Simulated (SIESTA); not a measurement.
The system is Pa.

```xyz
1
Lattice="-1.9625 1.9625 1.6190 1.9625 -1.9625 1.6190 1.9625 1.9625 -1.6190" Properties=species:S:1:pos:R:3 pbc="T T T"
Pa    0.0000    0.0000    0.0000
```

```yaml
Program: SIESTA 5.4.2
Task: single point
Functional: PBE
Potentials_or_basis: unnamed-code NC actinides (PBE files)
Basis: DZP (energy shift 0.003 Ry; two zetas on semicore shells)
Grid_cutoff: 800 Ry
Energy_shift: 0.003 Ry
k_mesh: 11 × 11 × 11
Occupations: fermi-dirac, width 0.05 eV
Spin: no spin polarisation
```

On this cell: pressure -1.2 GPa; band gap on the k mesh none (metal or under the smearing width).

The same run follows on a disturbed copy (cell strained at random at fixed volume):

```
Pa
1.0
    -1.94881    1.89700    1.57386
     1.97805   -1.98037    1.71036
     1.94550    1.97706   -1.67492
Pa
1
Cartesian
  -0.0725 -0.0498 -0.0540
```

**Question.** What changes?

**Answer.** The energy (extrapolated to zero smearing) moves by +25.9 meV/atom; pressure -1.1 GPa; band gap on the k mesh none (metal or under the smearing width).

Stress tensor (GPa, compression positive):
```
 1.11  0.08 -1.98
 0.08 -0.10  5.18
-1.98  5.18 -4.44
```

Caveats: short orbitals over semicore shells can move pressures by several GPa; the valence orbitals were made in a potential fitted to the semicore shell under them, which widens gaps by tenths of an eV or more; spin-orbit coupling is left out, which moves the levels of the heavy elements; the basis of atomic orbitals isn't converged, which shifts pressures, moduli and gaps.

Of two timed runs behind this (PBE single point), the shorter took 3.5 min of wall time and the longer 3.7 min, on one thread of Arm Neoverse V1. Launch command of the longer: `siesta Pa.fdf > Pa.out 2>&1`. The hosts were shared with other jobs.
